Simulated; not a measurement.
# Bands of TiSe

```xyz
4
Lattice="3.4291 0.0000 0.0000 -1.7146 2.9697 0.0000 0.0000 0.0000 6.7651" Properties=species:S:1:pos:R:3 pbc="T T T"
Ti    0.0000    0.0000    0.0000
Ti    0.0000    0.0000    3.3826
Se    0.0000    1.9798    1.6913
Se    1.7146    0.9899    5.0739
```

Atom numbers follow the list: Ti1, Ti2, Se3, Se4.

The conventional cell has a = 3.429 Å, b = 3.429 Å, c = 6.765 Å, α = 90.00°, β = 90.00°, γ = 120.00°. Ti (atom 1) is surrounded by 6 Se at 2.60 Å. Se (atom 3) is surrounded by 6 Ti at 2.60 Å.

The cell is the one relaxed in the Materials Project (mp-568789), not relaxed further here; entries there can be hypothetical.

The calculation used DFT, LDA, all-electron LAPW, scalar-relativistic.

The runs use a Γ-centred 14×14×6 k mesh, Fermi–Dirac smearing of 0.05 eV, basis error target 0.5 meV/atom, no spin polarisation.

Points in fractions of the reciprocal vectors of this cell: Γ (0, 0, 0), M (0.5, 0, 0), K (0.333, 0.333, 0), A (0, 0, 0.5), L (0.5, 0, 0.5), H (0.333, 0.333, 0.5). The path joins them by straight lines in the order Γ–M–K–Γ–A–L–H–A–L; legs that retrace an earlier one aren't tabulated. Energies are in eV from the Fermi level.

Task: Is there a gap?

Result: None at this level of theory (metallic, semimetallic, or a small gap that the functional closes).

Task: List the levels between -5 and 2 eV at the symmetry points.

Result: 
Γ: -3.27 (×2), -2.93, -1.93, -0.97 (×2), -0.23 (×2), -0.01 (×2), 1.05 (×2), 1.40
M: -4.59, -3.89, -2.64, -1.78, -0.83, 0.56, 1.50, 1.64, 1.72, 1.77
K: -4.78 (×2), -4.62, -0.06 (×2), 0.66 (×2), 0.88, 1.64
A: -2.57 (×4), -0.03 (×2), 0.35 (×4)
L: -4.66 (×2), -3.38 (×2), -1.14 (×2), 1.54 (×2), 1.56 (×2)
H: -4.69 (×2), -0.40 (×2), 1.24 (×2), 1.39 (×2), 1.64 (×2)

Run time: the run behind this (4 atoms in its input) took 91 s (wall time) on one thread (processor not recorded). Launch command: `dft run input.yaml --threads 1 --pin off --max-ram 4096MiB --backend cpu --events-out ev --progress --plain --runs-dir out`. The program was a development build.
